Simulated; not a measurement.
Input and command of a plane-wave DFT calculation:

```yaml
crystal:
  lattice:
    - [-1.9522256493, -3.3813540124, 0.0]
    - [1.9522256493, -3.3813540124, 0.0]
    - [0.0, 0.0, 17.401566]
  atoms:
    - { symbol: Si, position: [0.3333333333, 0.3333333333, 0.0693608067] }
    - { symbol: Si, position: [0.3333333333, 0.3333333333, 0.4400620987] }
    - { symbol: Si, position: [0.6666666667, 0.6666666667, 0.6254127447] }
    - { symbol: Si, position: [0.6666666667, 0.6666666667, 0.2547114527] }
    - { symbol: Ge, position: [0.3333333333, 0.3333333333, 0.6720414068] }
    - { symbol: Ge, position: [0.3333333333, 0.3333333333, 0.3013401147] }
    - { symbol: Ge, position: [0.6666666667, 0.6666666667, 0.4866907607] }
    - { symbol: Ge, position: [0.6666666667, 0.6666666667, 0.1159894687] }
basis:
  ecutwfc: 420
kpoints:
  mp_grid: { grid: [10, 10, 3] }
hamiltonian:
  xc: lda
scf:
  occupations: { method: gaussian, width: 0.03 }
output:
  forces: true
  stress: true
  eigenvalues: true
```

```bash
dft run input.yaml --threads 2 --pin off --max-ram 5120MiB --backend cpu --events-out ev --progress --plain --runs-dir out
```

Processor: Intel(R) Xeon(R) 6975P-C (Granite Rapids), 2 threads, on a host shared with other jobs.

How long does it run, and how much memory does it take?

About 8.8 s on 2 threads of Intel(R) Xeon(R) 6975P-C (Granite Rapids) (shared host), peak memory 0.63 GiB. It solves 44 bands at 36 k points (the mesh reduced by symmetry) with about 4547 plane waves, in 13 SCF iterations.
